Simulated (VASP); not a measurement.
Set up this calculation in VASP 6.6.1, as the native input.

```yaml
Task: QSGW0 quasiparticle levels
Functional: PBEsol
Potentials_or_basis: VASP PAW PBE potentials, release 64 (Y_sv_GW, N_GW)
Cutoff: 500 eV
k_mesh: 4 × 4 × 4
Occupations: gaussian, width 0.01 eV
Spin: no spin polarisation
Cutoff_of_the_response_function: 100
Frequency_points: 48
Empty_bands: 124
GW_scheme: QSGW0
GW_iterations: 4
Further_INCAR_settings: ALGO = QPGW0; EDIFF = 1e-08; NBANDS = 132
```

YN:

```
Y N
1.0
     0.00000    2.64799    2.64799
     2.64799    0.00000    2.64799
     2.64799    2.64799    0.00000
Y N
1 1
Direct
  0.00000 0.00000 0.00000
  0.25000 0.25000 0.25000
```

The cell comes from a database or a generator and needn't be the stable form of this composition.

These files were run (other wordings do the same):

POSCAR

```
YN
1.0
    0.0000000000      2.6479930000      2.6479930000
    2.6479930000      0.0000000000      2.6479930000
    2.6479930000      2.6479930000      0.0000000000
Y N
1 1
Direct
    0.0000000000      0.0000000000      0.0000000000
    0.2500000000      0.2500000000      0.2500000000
```

INCAR.step1

```
SYSTEM = YN
PREC = Accurate ; ENCUT = 500
EDIFF = 1E-8 ; ISMEAR = 0
SIGMA = 0.01 ; LREAL = .FALSE.
LASPH = .TRUE. ; NELM = 80
ALGO = Normal ; LWAVE = .TRUE.
LCHARG = .FALSE. ; GGA = PS
```

INCAR.step2

```
SYSTEM = YN
PREC = Accurate ; ENCUT = 500
EDIFF = 1E-8 ; ISMEAR = 0
SIGMA = 0.01 ; LREAL = .FALSE.
LASPH = .TRUE. ; NELM = 1
ALGO = Exact ; LWAVE = .TRUE.
LCHARG = .FALSE. ; GGA = PS
NBANDS = 132 ; LOPTICS = .TRUE.
ISTART = 1
```

INCAR.step3

```
SYSTEM = YN
PREC = Accurate ; ENCUT = 500
EDIFF = 1E-8 ; ISMEAR = 0
SIGMA = 0.01 ; LREAL = .FALSE.
LASPH = .TRUE. ; ALGO = QPGW0
LWAVE = .FALSE. ; LCHARG = .FALSE.
GGA = PS ; NELMGW = 4
NBANDS = 132 ; ENCUTGW = 100
NOMEGA = 48 ; PRECFOCK = Fast
ISTART = 1 ; NBANDSGW = 20
```

KPOINTS

```
Automatic mesh
0
G
  4 4 4
  0 0 0
```

Potentials or basis: VASP PAW PBE potentials, release 64 (Y_sv_GW, N_GW).

Run with:

```sh
$ cat potpaw_PBE.64/Y_sv_GW/POTCAR potpaw_PBE.64/N_GW/POTCAR > POTCAR
$ cp INCAR.step1 INCAR
$ mpirun -np 1 vasp_std > vasp.out
$ cp INCAR.step2 INCAR
$ mpirun -np 1 vasp_std > vasp.out
$ cp INCAR.step3 INCAR
$ mpirun -np 1 vasp_std > vasp.out
```

It gave:

The band gap on the k mesh, mean-field level is 1.94 eV, indirect (least direct gap 2.13 eV), the quasiparticle gap is 2.94 eV and the least direct quasiparticle gap is 3.30 eV.

Caveat: the k mesh is coarse (spacing up to 0.51 Å⁻¹), so the values aren't converged; bands, screening cutoff and mesh are small and nothing is extrapolated, so the quasiparticle values aren't converged.

Run time: 15 min on 1 thread of Intel(R) Xeon(R) Platinum 8488C (Sapphire Rapids) (shared host), peak memory 0.73 GiB.
